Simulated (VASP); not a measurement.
# GaAs: convergence, energy and pressure at two fixed cells

GaAs, R3m (no. 160), 2 atoms in the cell. PBE+rVV10L; PAW potentials As, Ga_d (PBE set). VASP 6.6.1.

Wanted: energy difference within 1 meV/atom; pressure within 0.1 GPa; forces within 0.005 eV/Å; gap on the mesh within 0.01 eV.

Second cell: the given cell, volume scaled by 1.03.

The series start from ENCUT (eV): 520; k mesh: 5 x 5 x 5; PREC and ADDGRID: Accurate; LASPH: yes; EDIFF (eV): 1e-7; ALGO and mixing: Normal; LREAL: no; GGA_COMPAT: no. Each series keeps the choices made before it, and each single choice may use up half of a tolerance. Times cover all steps of a run.

## ENCUT (eV)

| ENCUT (eV) | Energy difference (meV/atom) | Pressure (GPa) | Forces, largest deviation (eV/Å) | Gap on the mesh (eV) |
|---|---|---|---|---|
| 300 | -12.0 | 2.57 | 0.0001 | 0.325 |
| 350 | -12.0 | 2.50 | 0.0001 | 0.326 |
| 400 | -11.8 | 2.44 | 0.0000 | 0.326 |
| 450 | -12.0 | 2.56 | 0.0001 | 0.326 |
| 520 | -12.0 | 2.64 | 0.0000 | 0.326 |
| 600 | -12.0 | 2.63 | 0.0000 | 0.326 |
| 700 | -12.0 | 2.63 | 0.0001 | 0.326 |
| 800 (reference) | -12.0 | 2.65 | 0.0000 | 0.326 |

Chosen: 520, the loosest value from which every tighter one stays within half of the tolerance.

## k mesh

| k mesh | Energy difference (meV/atom) | Pressure (GPa) | Forces, largest deviation (eV/Å) | Gap on the mesh (eV) |
|---|---|---|---|---|
| 3 x 3 x 3 | -16.9 | 3.81 | 0.0094 | 0.300 |
| 4 x 4 x 4 | -12.9 | 2.87 | 0.0039 | 0.318 |
| 5 x 5 x 5 | -12.0 | 2.64 | 0.0017 | 0.326 |
| 7 x 7 x 7 | -11.8 | 2.60 | 0.0004 | 0.331 |
| 9 x 9 x 9 (reference) | -11.9 | 2.62 | 0.0000 | 0.333 |

Chosen: 7 x 7 x 7.

## PREC and ADDGRID

| PREC and ADDGRID | Energy difference (meV/atom) | Pressure (GPa) | Forces, largest deviation (eV/Å) | Gap on the mesh (eV) | Time (s) |
|---|---|---|---|---|---|
| Low | -12.2 | 2.63 | 0.0028 | 0.332 | 8.9 |
| Normal | -11.8 | 2.59 | 0.0000 | 0.331 | 24 |
| Accurate | -11.8 | 2.60 | 0.0000 | 0.331 | 45 |
| Accurate, ADDGRID (reference) | -11.8 | 2.60 | 0.0000 | 0.331 | 50 |

Chosen: Normal.

## LASPH

| LASPH | Energy difference (meV/atom) | Pressure (GPa) | Forces, largest deviation (eV/Å) | Gap on the mesh (eV) | Time (s) |
|---|---|---|---|---|---|
| no | -11.9 | 2.61 | 0.0009 | 0.329 | 23 |
| yes (reference) | -11.8 | 2.59 | 0.0000 | 0.331 | 24 |

Chosen: no.

## EDIFF (eV)

| EDIFF (eV) | Energy difference (meV/atom) | Pressure (GPa) | Forces, largest deviation (eV/Å) | Gap on the mesh (eV) | Time (s) |
|---|---|---|---|---|---|
| 0.0001 | -11.9 | 2.87 | 0.0002 | 0.328 | 17 |
| 1e-5 | -11.9 | 2.59 | 0.0000 | 0.329 | 20 |
| 1e-6 | -11.9 | 2.59 | 0.0000 | 0.329 | 20 |
| 1e-7 | -11.9 | 2.61 | 0.0000 | 0.329 | 23 |
| 1e-8 (reference) | -11.9 | 2.61 | 0.0000 | 0.329 | 24 |

Chosen: 1e-5.

## ALGO and mixing

| ALGO and mixing | Energy difference (meV/atom) | Pressure (GPa) | Forces, largest deviation (eV/Å) | Gap on the mesh (eV) | Time (s) |
|---|---|---|---|---|---|
| Normal | -11.9 | 2.59 | 0.0000 | 0.329 | 20 |
| Fast | -11.9 | 2.54 | 0.0002 | 0.329 | 19 |
| All | -11.9 | 2.62 | 0.0000 | 0.329 | 37 |
| Damped, TIME 0.4 | -11.9 | 2.57 | 0.0002 | 0.329 | 28 |

Chosen: Normal; no other choice that stays within half of the tolerance saves 30 % of the time.

## LREAL

| LREAL | Energy difference (meV/atom) | Pressure (GPa) | Forces, largest deviation (eV/Å) | Gap on the mesh (eV) | Time (s) |
|---|---|---|---|---|---|
| no | -11.9 | 2.59 | 0.0000 | 0.329 | 20 |
| Auto | -11.5 | 2.41 | 0.0001 | 0.328 | 21 |

Chosen: no.

## GGA_COMPAT

| GGA_COMPAT | Energy difference (meV/atom) | Pressure (GPa) | Forces, largest deviation (eV/Å) | Gap on the mesh (eV) | Time (s) |
|---|---|---|---|---|---|
| no | -11.9 | 2.59 | 0.0000 | 0.329 | 20 |
| yes | -11.9 | 2.59 | 0.0000 | 0.329 | 20 |

Chosen: no.

## All choices together

| Input | Energy difference (meV/atom) | Pressure (GPa) | Forces, largest deviation (eV/Å) | Gap on the mesh (eV) |
|---|---|---|---|---|
| program defaults, coarse mesh (naive) | -12.9 | 2.75 | 0.0031 | 0.314 |
| chosen settings | -11.9 | 2.59 | 0.0013 | 0.329 |
| reference settings throughout | -11.9 | 2.62 | 0.0000 | 0.333 |

The tolerance is met.

Values of the reference run: Forces: 0.2529, 0.2529, 0.2529, -0.2529, -0.2529, -0.2529 eV/Å.

## The input

INCAR:
```
SYSTEM = GaAs
PREC = Normal
ENCUT = 520
EDIFF = 1E-5
ISMEAR = 0
SIGMA = 0.02
LREAL = .False.
LASPH = .False.
GGA_COMPAT = .False.
ALGO = Normal
NELM = 150
ISIF = 2
LWAVE = .False.
LCHARG = .False.
GGA = PE
LUSE_VDW = .True.
IVDW_NL = 2
BPARAM = 10
CPARAM = 0.0093
NBANDS = 16
KPAR = 4
```

KPOINTS:
```
Automatic mesh
0
Gamma
  7 7 7
  0 0 0
```

POSCAR.step1:
```
GaAs
1.0
    0.0000000000      2.8548404342      2.8548404342
    2.8548404342      0.0000000000      2.8548404342
    2.8548404342      2.8548404342      0.0000000000
As Ga
1 1
Direct
    0.7500000000      0.7500000000      0.7500000000
    0.0000000000      0.0000000000      0.0000000000
```

POSCAR.step2:
```
GaAs
1.0
    0.0000000000      2.8268500000      2.8268500000
    2.8268500000      0.0000000000      2.8268500000
    2.8268500000      2.8268500000      0.0000000000
As Ga
1 1
Direct
    0.7500000000      0.7500000000      0.7500000000
    0.0051059500      0.0051059500      0.0051059500
```

Commands (each step's output is kept before the next begins):
```
cat potpaw_PBE.64/As/POTCAR potpaw_PBE.64/Ga_d/POTCAR > POTCAR
cp POSCAR.step1 POSCAR
mpirun -np 4 vasp_std > vasp.out
rm WAVECAR CHG
cp POSCAR.step2 POSCAR
mpirun -np 4 vasp_std > vasp.out
```

Limits: One atom is displaced by 0.05 Å on purpose; pressure, forces and gap belong to that cell (POSCAR.step2), and the energy difference is that of POSCAR.step1 less this one, displacement or strain included; the gap is that of the mesh's own k points, so odd and even meshes can disagree.

The chosen input took VASP 6.6.1 20 s on 4 cores (AMD EPYC 9R45 (Zen 5)), a shared host.

## An input that fails: LUSE_VDW

VASP's message: XC_FOCK_READER: LUSE_VDW needs to be set to .TRUE. for using nonlocal van der Waals functionals.

Changes against the starting input:
```
- LUSE_VDW = True
```
